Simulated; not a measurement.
PdPt: the effect of target pressure

The system is PdPt.

```
Pt Pd
1.0
     1.38340    0.79871    4.56037
    -1.38340    0.79871    4.56037
     0.00000   -1.59741    4.56037
Pt Pd
1 1
Direct
  0.50000 0.50000 0.50000
  0.00000 0.00000 0.00000
```

The cell comes from a database or a generator and needn't be the stable form of this composition.

Alike in all runs:

| Quantity | Value |
| --- | --- |
| Program | unnamed code |
| Task | relaxation of cell and atoms |
| Functional | PBEsol |
| Potentials or basis | built-in PAW |
| Cutoff | 420 eV (not typed: the program's choice for these potentials) |
| k mesh | 11 × 11 × 11 |
| Occupations | fermi-dirac, width 0.05 eV |
| Spin | no spin polarisation |

Each run relaxes the cell or the atoms first.

```csv
target pressure,relaxed volume (Å³/atom)
0 GPa,14.74
2 GPa,14.62
5 GPa,14.46
10 GPa,14.21
20 GPa,13.78
30 GPa,?
```

What does the run with target pressure 30 GPa give?

Relaxed volume 13.42 Å³/atom.

Worked out: In Murnaghan's law V^(-B') rises as a straight line in P. The other rows fit best with B' = 5.0, V0 = 14.74 Å³/atom and B0 = 250 GPa, which gives 13.42 Å³/atom at 30 GPa, against the run's 13.42.

Caveats: the plane-wave basis is chosen anew once the cell has moved, so the energies of steps on either side of that aren't comparable; the PAW data sets come from PBE, with cores solved anew for the run's functional, which leaves a small shift of forces and pressure.

Time and hardware: 6 timed runs behind this (PBEsol cell relaxation; inputs of 2 atoms) took 16 to 22 s of wall time each (median 20 s), on 2 threads of Arm Neoverse V2. Launch command: `dft run input.yaml --threads 2 --pin off --max-ram 5632MiB --backend cpu --events-out ev --progress --plain --runs-dir out`. The hosts were shared, and the program was a development build.
